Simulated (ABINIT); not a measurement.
Runs of ABINIT 10.8.3 (patched build) on TiP. It takes space group P6_3/mmc (No. 194, hexagonal). Conventional cell: a = 4.234 Å, b = 4.234 Å, c = 4.871 Å, α = 90.00°, β = 90.00°, γ = 120.00°. Ti (site symmetry -6m2) is surrounded by 5 P at 2.44 Å. P (site symmetry -6m2) is surrounded by 5 Ti at 2.44 Å. The cell comes from a database or a generator and needn't be the stable form of this composition.

```tsv
task	level	potentials or basis	cell	k mesh	cutoff smearing ecutsm (Ha)	stop of the response cycle (tolvrs)	acoustic sum rule (asr)	cell freedom (optcell)	optimiser (ionmov)	gap on the mesh (eV)	pressure (GPa)
single point	LDA	PseudoDojo NC SR LDA v0.4.1 standard	cell relaxed	5 × 5 × 4	-	-	-	-	-	none	0.0
single point	PBEsol	PseudoDojo NC SR PBEsol v0.4 stringent	as given	5 × 5 × 4	-	-	-	-	-	none	-3.5
phonons	LDA	PseudoDojo NC SR LDA v0.4.1 standard	cell relaxed at zero pressure by an earlier run	6 × 6 × 4, shifted	0.5	1e-09	2	-	-	-	(a)
relaxation of cell and atoms	LDA	PseudoDojo NC SR LDA v0.4.1 standard	relaxed	5 × 5 × 4	0.5	-	-	2	2	none	0.0
```

Alike in all rows: no spin polarisation; cutoff (eV) 1143; smearing fermi-dirac 0.05 eV.

Question: Fill in the values left out.

Answer: (a) -0.2.

Caveats: the mesh is coarse for a metal's response (some runs).

A gap of «none» marks a metal or a gap under the smearing width.

Wall-clock times: LDA single point (4 atoms), 25 s on 4 MPI ranks; LDA phonon run, 2.3 min on 4 MPI ranks; PBEsol single point (4 atoms), 3 min on one thread; LDA cell relaxation (4 atoms), 3.3 min on 4 MPI ranks. They ran on AMD EPYC 9R45 (Zen 5) or Arm Neoverse V2. Launch command of the longest: `mpirun --bind-to none -np 4 abinit run.abi > log 2>&1`. This isn't a like-for-like benchmark. The hosts were shared with other jobs.
